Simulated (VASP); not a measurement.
# Ion-clamped dielectric tensor: which k mesh is enough?

VASP 6.6.1, ion-clamped dielectric tensor. Wanted: high-frequency dielectric tensor within 1 %; Born charges within 0.02 e.

Each entry is the loosest tested value from which on all tighter ones lie within half of the tolerance of the tightest run of that material's series.

| Material | Functional | High-frequency dielectric tensor: mesh (spacing, 1/Å) | Born charges: mesh (spacing, 1/Å) |
|---|---|---|---|
| PbTe (Fm-3m) | PBEsol | 14 × 14 × 14 (0.12) | 14 × 14 × 14 (0.12) |
| MgTe (F-43m) | PBE | 10 × 10 × 10 (0.17) | 8 × 8 × 8 (0.21) |
| GaN (F-43m) | LDA | 12 × 12 × 12 (0.20) | 8 × 8 × 8 (0.30) |
| SiC (F-43m) | PBE | 12 × 12 × 12 (0.21) | 8 × 8 × 8 (0.31) |
| SiC (F-43m) | PBEsol | 12 × 12 × 12 (0.21) | 8 × 8 × 8 (0.31) |
| ZrO₂ (P4_2/nmc) | LDA | ≤ 4 × 4 × 4 (≥ 0.44) | 6 × 6 × 4 (0.31) |

A ≤ means that even the loosest run tried was enough; a > means that the value before the tightest run was still off, so the need isn't settled.

The spacing is the largest over the three reciprocal axes, with the factor 2π.

In 4 of the 6 series the high-frequency dielectric tensor asks for a tighter value than the Born charges, in 1 it is the other way round, and in 1 both need the same.

## The tuned input of one series: MgTe (F-43m), ion-clamped dielectric tensor

PBE, ion-clamped dielectric tensor and Born charges; PAW potentials Te, Mg (PBE set).

INCAR:
```
  PREC = Accurate
  ENCUT = 180
  EDIFF = 1E-4
  ISMEAR = 0
  SIGMA = 0.02
  LREAL = F
  LASPH = T
  ALGO = Normal
  NELM = 120
  LWAVE = F
  LCHARG = F
  GGA = PE
  LEPSILON = T
  KPAR = 2
```

KPOINTS:
```
Automatic mesh
0
Gamma
  10 10 10
  0 0 0
```

POSCAR:
```
MgTe
1.0
    0.0000000000      3.2538094716      3.2538094716
    3.2538094716      0.0000000000      3.2538094716
    3.2538094716      3.2538094716      0.0000000000
Te Mg
1 1
Direct
    0.2500000000      0.2500000000      0.2500000000
    0.0000000000      0.0000000000      0.0000000000
```

Commands:
```
cat potpaw_PBE.64/Te/POTCAR potpaw_PBE.64/Mg/POTCAR > POTCAR
mpirun -np 2 vasp_std > vasp.out
```

Wall time of the runs: PBE relaxation (2 runs, 2 atoms), 40 to 62 min each on 2 MPI ranks; LDA relaxation (2 runs, 2 to 6 atoms), 45 min to 1.8 h each on 2 to 4 MPI ranks; PBEsol relaxation (2 runs, 2 atoms), 44 min to 2.5 h each on 2 MPI ranks. They ran on various AMD EPYC and Intel Xeon processors. This isn't a like-for-like benchmark. The hosts were shared with other jobs, which can slow a run.
